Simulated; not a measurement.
# MgF2: response to strain, part 2 of 2

Aim: deform MgF2 (zz strain of -1 %) and compute stress, forces and field gradients with LAPW, PAW and all-electron datasets made for the crystal.

DFT LDA; a database cell (COD). «Crystal datasets» are all-electron PAW datasets made for this crystal. The steps go on from the part before.

**5. Datasets made for this crystal**

Contents of input.yaml:

```yaml
crystal:
  lattice:
    - [4.6213, 0.0, 0.0]
    - [0.0, 4.6213, 0.0]
    - [0.0, 0.0, 2.985741]
  atoms:
    - { symbol: Mg, position: [0.0, 0.0, 0.0] }
    - { symbol: Mg, position: [0.5, 0.5, 0.5] }
    - { symbol: F, position: [0.3028, 0.3028, 0.0] }
    - { symbol: F, position: [0.1972, 0.8028, 0.5] }
    - { symbol: F, position: [0.6972, 0.6972, 0.0] }
    - { symbol: F, position: [0.8028, 0.1972, 0.5] }
kpoints:
  mp_grid: { grid: [5, 5, 7] }
scf:
  occupations: { method: fermi_dirac, width: 0.02 }
hamiltonian:
  xc: lda
  pseudopotentials: { kind: all_electron, datasets: crystal }
output:
  forces: true
  stress: true
  eigenvalues: true
  efg: { contact_densities: true }
```

Run with:

```console
$ dft run input.yaml --threads 2 --pin off --max-ram 8192MiB --backend cpu --events-out ev --progress --plain --runs-dir out
```

What it wrote:

```text
hamiltonian.pseudopotentials.datasets: crystal makes datasets for this crystal and solves the spheres of its atoms anew in each pass: cutoff 400.0 eV, the density's 1600.0 eV; for an error of 0.50 meV an atom under PBE, 3.0 meV for the cell; an energy difference from a run of another recipe may be off by several times the error for the cell, under r2SCAN by more, where some 0.1 meV an atom stays at smaller errors; F in spheres of 0.974 Å, 7 of its electrons in bands; Mg in spheres of 0.995 Å, 10 of its electrons in bands
Engine: dft
Pseudopotentials: kind: all_electron
Pseudopotential: Mg, paw, valence charge 10, recommended cutoff 400 eV (normal), Koelling and Harmon's equation, gaussian nucleus
Pseudopotential: F, paw, valence charge 7, recommended cutoff 400 eV (normal), Koelling and Harmon's equation, gaussian nucleus
Functional definition: SPW92
  exchange = slater_x
  correlation = pw_c
Crystal: 6 atoms, lattice volume = 63.765 Å³
Basis set: ecut = 400 eV, 1161 PW (Γ)
Bands: 30, of which v1, the nominal top of the filled ones, is band 24 counted from 1 (23 counted from 0)
Symmetry: 16 space group operations
Space group: P42/mnm (ITA 136), of the structure as read, at distance tolerance 4.0e-5 Å
k-points: 24 of 175
Non-local potential: Mg, projectors of the file, l = 0: 2, l = 1: 2
Non-local potential: F, projectors of the file, l = 0: 2, l = 1: 2
PAW form: soft (Blöchl's): semilocal exchange-correlation on the pseudo side does not see the compensation charge
PAW one-centre angular grid: Mg, 110 points (default); XC on its mesh's 1907 points in the sphere
PAW one-centre angular grid: F, 110 points (default); XC on its mesh's 1921 points in the sphere
Initial density: superposition of atomic densities (neutral atoms: chi_scale 0, normalization atom)
Initial wavefunctions: pseudopotential atomic-orbital guess
Functional: x = slater, c = lda
iter 1 solved again at ethr=1.43e-2 eV; its pass at ethr=1.00e-1 eV (dr2=6.85e0 eV) is discarded
SCF iter   1: F=—  HF=-21687.961714 eV  |F-HF|=—  |Δ(HF+E_count)|=         —  Δρ=1.11e-1  dr2=6.75e0  ethr=1.43e-2  ⟨swp⟩=3.2  Hψ=3681  notcnv=0
preconditioner: auto → Resta (q_TF=auto, 2.602 Å⁻¹)  ε∞=2.6  [insulator: Δε(μ)=8.560 eV  Ē_g=20.856 eV  σ=0.020 eV  W_gap=1.00  n_scr=18 (ndim 8)  ℏωp=26.3 eV  f_vac=0.000  D(μ)=0.00/eV (n_scr^D=0)  ε∞_Penn≈2.6]
iter 2 solved again at ethr=6.15e-4 eV; its pass at ethr=1.41e-2 eV (dr2=2.95e-1 eV) is discarded
SCF iter   2: F=—  HF=-21685.963919 eV  |F-HF|=—  |Δ(HF+E_count)|=    2.00e0  Δρ=3.17e-2  dr2=2.95e-1  ethr=6.15e-4  ⟨swp⟩=3.2  Hψ=3311  notcnv=0  defer=10
SCF iter   3: F=—  HF=-21685.860594 eV  |F-HF|=—  |Δ(HF+E_count)|=   1.03e-1  Δρ=1.57e-2  dr2=1.31e-1  ethr=6.14e-4  ⟨swp⟩=2.2  Hψ=1447  notcnv=0  defer=5
SCF iter   4: F=—  HF=-21685.832348 eV  |F-HF|=—  |Δ(HF+E_count)|=   2.82e-2  Δρ=3.11e-3  dr2=2.30e-3  ethr=2.72e-4  ⟨swp⟩=2.8  Hψ=1705  notcnv=0  defer=7
SCF iter   5: F=—  HF=-21685.836919 eV  |F-HF|=—  |Δ(HF+E_count)|=   4.57e-3  Δρ=3.01e-4  dr2=1.42e-5  ethr=4.79e-6  ⟨swp⟩=3.7  Hψ=2017  notcnv=0  defer=8
SCF iter   6: F=—  HF=-21685.836933 eV  |F-HF|=—  |Δ(HF+E_count)|=   1.36e-5  Δρ=1.08e-4  dr2=3.75e-6  ethr=2.97e-8  ⟨swp⟩=3.2  Hψ=1659  notcnv=0  defer=3
SCF iter   7: F=—  HF=-21685.836933 eV  |F-HF|=—  |Δ(HF+E_count)|=   4.55e-7  Δρ=1.12e-5  dr2=6.44e-8  ethr=7.81e-9  ⟨swp⟩=3.1  Hψ=1568  notcnv=0  defer=2
SCF iter   8: F=-21685.836933 eV  HF=-21685.836933 eV  |F-HF|=6.62e-9  |Δ(HF+E_count)|=   2.56e-8  Δρ=4.64e-6  dr2=1.63e-8  ethr=1.34e-10  ⟨swp⟩=3.1  Hψ=1521  notcnv=0  defer=2
SCF 1 converged in 8 iterations: F = -21685.836929 eV  dr2 = 1.63e-8
  Residual-converged pass: ⟨swp⟩=2.9  Hψ=1344  notcnv=0  max |occ|·‖R‖ = 6.6e-6 eV (tolerance 6.7e-6 eV)  dr2=1.62e-8  dr2_onsite=1.03e-8  max |Δocc| = 0.0e0
SCF converged after 8 iterations
Free energy (F): -21685.836929 eV
Harris-Foulkes:  -21685.836929 eV  (|F-HF|=6.62e-9)
Internal energy: -21685.836929 eV  (E = F + TS)
E sigma→0 (E₀):  -21685.836929 eV
Past the cutoff: the bands carry plane waves up to 1.75 times it, of which those up to 1.5 times it add -0.000188 eV an atom, each by itself; the spheres take 0.000301 eV an atom off the energy for waves past 1.75 times it
By the cutoff:   a pressure is off by up to 0.009 GPa (1.2 times the spheres' own share and the shells' term, over an atom's volume, and 0.004 GPa: a bound that held against runs at twice the plane waves)
Past the cutoffs: a stress includes -0.0011 GPa for waves and charges beyond them, in addition to the slope of what the spheres take
In the spheres:  the bands' charges fall short by 1.8e-7 e at most (sound up to 1e-3)
Fermi energy:    5.569100 eV
--- Per-component energies (eV) ---
  The terms above E_closure are by the made datasets' own strengths, without shells solved beside the bands.
--- Forces (eV/Å), atoms counted from 1 ---
  atom   1  Mg    -0.00000000    -0.00000000     0.00000000
  atom   2  Mg     0.00000000     0.00000000     0.00000000
  atom   3  F     -0.00252027    -0.00252027     0.00000000
  atom   4  F      0.00252027    -0.00252027     0.00000000
  atom   5  F      0.00252027     0.00252027     0.00000000
  atom   6  F     -0.00252027     0.00252027     0.00000000
  max |Σ_I F_I| component: 4.34e-19 eV/Å
--- Stress (GPa, compression-positive) ---
       -2.737135       0.000000       0.000000
        0.000000      -2.737135       0.000000
        0.000000       0.000000       0.070297
  P = ⅓ Tr σ = -1.8013 GPa (-18.013 kbar)
--- PAW observables at the nuclei: V_zz in 10²¹ V/m², potentials from the cell's mean, atoms counted from 1 ---
  atom   1  Mg V_zz =    -0.465850   η = 0.9420   by run symmetry: allowed
            electrostatic potential = -1098.110612 V   contact ρ = 7716.877166 e/Å³
  atom   2  Mg V_zz =    -0.465850   η = 0.9420   by run symmetry: allowed
            electrostatic potential = -1098.110612 V   contact ρ = 7716.877166 e/Å³
  atom   3  F  V_zz =    -4.831598   η = 0.4205   by run symmetry: allowed
            electrostatic potential = -733.640677 V   contact ρ = 3084.101941 e/Å³
  atom   4  F  V_zz =    -4.831598   η = 0.4205   by run symmetry: allowed
            electrostatic potential = -733.640677 V   contact ρ = 3084.101941 e/Å³
  atom   5  F  V_zz =    -4.831598   η = 0.4205   by run symmetry: allowed
            electrostatic potential = -733.640677 V   contact ρ = 3084.101941 e/Å³
  atom   6  F  V_zz =    -4.831598   η = 0.4205   by run symmetry: allowed
            electrostatic potential = -733.640677 V   contact ρ = 3084.101941 e/Å³
--- Band table (eV; the first three rows and the last of 24) ---
  k-point 0: bands = ["-67.7640", "-67.7628", "-35.2146", "-35.2146", "-35.1912", "-35.1912", "-35.1910", "-35.1870", "-18.3995", "-17.4883", "-17.4883", "-17.4086", "-2.2036", "-0.6097", "-0.1597", "-0.1597", "0.1321", "0.1991", "0.8492", "0.8492", "1.3679", "1.7376", "1.7376", "2.0860", "9.0515", "14.1539", "14.1539"]
  k-point 1: bands = ["-67.7633", "-67.7623", "-35.2117", "-35.2117", "-35.2019", "-35.1985", "-35.1909", "-35.1909", "-18.3122", "-17.4737", "-17.4737", "-17.4132", "-2.0628", "-0.4594", "-0.0921", "-0.0921", "-0.0301", "0.0609", "0.6466", "0.6466", "0.9549", "1.6663", "1.6663", "1.9842", "9.6751", "14.6240", "14.6240"]
  k-point 2: bands = ["-67.7617", "-67.7610", "-35.2264", "-35.2241", "-35.2045", "-35.2045", "-35.1905", "-35.1905", "-18.0849", "-17.4524", "-17.4405", "-17.4405", "-1.6908", "-0.4635", "-0.2235", "-0.0411", "-0.0343", "-0.0343", "0.1801", "0.3576", "0.3576", "1.4678", "1.4678", "1.6736", "11.1592", "15.7185", "15.7185"]
  k-point 23: bands = ["-67.7602", "-67.7601", "-35.2457", "-35.2453", "-35.1975", "-35.1970", "-35.1918", "-35.1918", "-17.6540", "-17.6258", "-17.4632", "-17.4566", "-1.7657", "-1.7066", "-1.0185", "-1.0083", "0.1844", "0.4954", "0.5779", "0.8116", "1.3339", "1.3958", "1.5077", "1.5476", "14.3779", "15.1222", "15.1726"]
```

It took 4.5 s on 2 threads of Arm Neoverse V2, shared host; peak memory 0.55 GiB.

Read from it: pressure -1.80 GPa; gap on the k mesh 6.97 eV (an odd mesh misses the zone boundary); largest force 0.004 eV/Å; Vzz Mg1 -0.47 (η = 0.94), F3 -4.83 (η = 0.42) (10²¹ V/m²).

**6. Stress and forces compared**

Stress (GPa, compression positive):

```
          method     xx     yy     zz    yz    xz    xy
            LAPW  -2.74  -2.74   0.07  0.00  0.00  0.00
             PAW  -2.87  -2.87  -0.11  0.00  0.00  0.00
crystal datasets  -2.74  -2.74   0.07  0.00  0.00  0.00
```

Forces (eV/Å):

```
atom  LAPW x  LAPW y  LAPW z  PAW x  PAW y  PAW z  crystal datasets x  crystal datasets y  crystal datasets z
 Mg1   0.000   0.000   0.000  0.000  0.000  0.000               0.000               0.000               0.000
 Mg2   0.000   0.000   0.000  0.000  0.000  0.000               0.000               0.000               0.000
  F3  -0.002  -0.002   0.000  0.000  0.000  0.000              -0.003              -0.003               0.000
  F4   0.002  -0.002   0.000  0.000  0.000  0.000               0.003              -0.003               0.000
  F5   0.002   0.002   0.000  0.000  0.000  0.000               0.003               0.003               0.000
  F6  -0.002   0.002   0.000  0.000  0.000  0.000              -0.003               0.003               0.000
```

| method | pressure (GPa) | gap on the k mesh (eV) | largest force (eV/Å) | Vzz Mg1 (10²¹ V/m²) | Vzz F3 (10²¹ V/m²) | SCF cycles, all passes |
| --- | --- | --- | --- | --- | --- | --- |
| LAPW | -1.80 | 6.97 | 0.003 | – | – | 8 |
| PAW | -1.95 | 6.98 | 0.001 | -0.44 | -4.88 | 6 |
| crystal datasets | -1.80 | 6.97 | 0.004 | -0.47 | -4.83 | 8 |

**7. What came out**

What follows sums up all 2 parts.

| quantity | value |
| --- | --- |
| pressure | LAPW -1.80, PAW -1.95, crystal datasets -1.80 GPa |
| largest shear or deviatoric stress (LAPW) | 1.87 GPa |

**Reading.** The largest part of the stress beyond the pressure is 1.87 GPa in size, in the zz component; the atoms are carried along and not relaxed. No run of the undeformed cell stands beside it, so the pressure holds what the given cell had before the change. PAW: stress within 0.18 GPa of LAPW. Crystal datasets: stress within 0.01 GPa of LAPW.
